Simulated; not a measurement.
# How much do the gradients of Ta5Si3 depend on the method?

Cell: a COD entry, ions relaxed with PBE at fixed cell.

```cif
data_Ta5Si3
_symmetry_space_group_name_H-M 'I4/mcm'
_symmetry_Int_Tables_number 140
_cell_length_a 6.5170
_cell_length_b 6.5170
_cell_length_c 11.8730
_cell_angle_alpha 90.000
_cell_angle_beta 90.000
_cell_angle_gamma 90.000
loop_
_atom_site_label
_atom_site_type_symbol
_atom_site_symmetry_multiplicity
_atom_site_Wyckoff_symbol
_atom_site_fract_x
_atom_site_fract_y
_atom_site_fract_z
Ta1 Ta 16 l 0.1646 0.6646 0.1503
Ta9 Ta 4 c 0.0000 0.0000 0.0000
Si11 Si 4 a 0.0000 0.0000 0.2500
Si13 Si 8 h 0.8699 0.3699 0.5000
```

One atom of each set is listed; the run and its k-mesh use a cell of 16 atoms with edges of 7.52, 7.52, 7.52 Å.

First run. Level of theory: DFT, PBE, plane waves and PAW, scalar-relativistic, 420 eV cutoff, Γ-centred 8×8×8 k-points, Fermi–Dirac smearing 0.05 eV.

```
site  V_zz (10²¹ V/m²)     η
 Ta1             -9.27  0.76
 Ta9             12.54  0.00
Si11              1.95  0.00
Si13              2.27  0.67
```

Second run. The same atoms and settings, except that the functional is LDA.

Q: Given the first result, estimate the second.

A: 

```tsv
site	V_zz	η	change of V_zz
Ta1	-9.57	0.75	-0.30
Ta9	13.03	0.00	+0.49
Si11	1.98	0.00	+0.03
Si13	2.30	0.69	+0.03
```

The largest change of V_zz is on Ta9, from 12.54 to 13.03. In per cent, |V_zz| changes by +3 to +4 on Ta, +1 on Si (all sites that start above 2).

With no gap above 0.1 eV, as in a metal, the gradients converge slowly in k; expect changes of a tenth or more on a denser mesh. Without spin–orbit coupling the gradients at and beside Ta can be off by some per cent, at some sites by more.
For the first run: With these PAW files V_zz is typically within 2 to 3 % of all-electron values, but misses above 10 % occur on Ta.
For the second run: At this cell the LDA pressure is -6 GPa, so with LDA the cell would shrink if it were relaxed.

Of two timed runs behind this (inputs of 16 atoms), the shorter took 26 s of wall time and the longer 63 s, on 4 threads of Intel Xeon Platinum 8488C (Sapphire Rapids). Launch command: `dft run input.yaml --threads 4 --pin off --max-ram 8192MiB --backend cpu --events-out ev --progress --plain --runs-dir out`. The hosts were shared with other jobs. The program was a development build.
